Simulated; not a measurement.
GdTlTe2 (R-3m); spiral at q = 0.

```
Gd Tl Te
1.0
     2.24620    1.29684    8.12865
    -2.24620    1.29684    8.12865
     0.00000   -2.59369    8.12865
Gd Tl Te
1 1 2
Cartesian
  0.0000 0.0000 0.0000
  0.0000 0.0000 12.1930
  0.0000 0.0000 18.0068
  0.0000 0.0000 6.3792
```

The geometry is a structure from the Materials Project, held fixed and not relaxed.

Settings: PBE, 6×6×6 k mesh, Fermi–Dirac smearing of 0.05 eV. PAW means the program on its default frozen-core files. Site moments are integrated in spheres about the atoms. Start moments (μB): Gd1 -6.9.

The self-consistent cycle went as follows.

| iteration | Harris–Foulkes energy less the last (meV) | density residual (eV) | ∫|m| (μB) |
| --- | --- | --- | --- |
| 1 | -1568.216 | 2.0e+02 | 3.4884 |
| 2 | -51147.289 | 5.6e+02 | 1.2947 |
| 3 | 1448.350 | 6.4e+00 | 7.2519 |
| 4 | 8421.609 | 2.8e+01 | 5.5397 |
| 5 | 3463.671 | 1.3e+00 | 7.1068 |
| 6 | 2766.993 | 2.2e+00 | 7.1866 |
| 7 | 765.197 | 2.3e+00 | 7.2069 |
| 8 | 772.388 | 3.6e-01 | 7.1453 |
| 9 | 7.493 | 2.0e-01 | 7.1419 |
| 10 | 2.376 | 1.2e-02 | 7.0528 |
| 11 | 0.802 | 2.0e-03 | 7.0585 |
| 12 | 0.106 | 5.2e-04 | 7.0539 |
| 13 | 0.036 | 9.7e-05 | 7.0568 |
| 14 | -0.001 | 3.4e-05 | 7.0556 |
| 15 | -0.001 | 1.4e-05 | 7.0557 |
| 16 | -0.001 | 5.8e-06 | 7.0557 |
| 17 | 0.000 | 3.9e-07 | 7.0560 |
| 18 | 0.000 | 8.4e-09 | 7.0561 |

Site moments (μB): Gd1 -6.92, Tl2 0.00, Te3 0.01, Te4 0.01. Cell moment 6.99 μB in the turning frame.

Without U a semilocal functional puts the f levels too near the Fermi level, which can change moments and the order of magnetic states; site and cell moments are spin moments. Spin–orbit coupling is left out although heavy atoms are present. With open f shells a run can end in a state that isn't the lowest. These are results for the start and cell typed. The real compound can order otherwise, in a larger cell, or not at all, since semilocal functionals without spin fluctuations often overstate magnetism; near a collapse of the moment, mesh and smearing move it by tens of per cent.

The run behind this (4 atoms in its input) needed 3.4 min of wall time on 2 threads of Arm Neoverse N1, with a peak memory of 1 GiB. Command: `dft run input.yaml --threads 2 --pin off --max-ram 6144MiB --backend cpu --events-out ev --progress --plain --runs-dir out`. The host was shared, so the time is rough. The program was a development build.
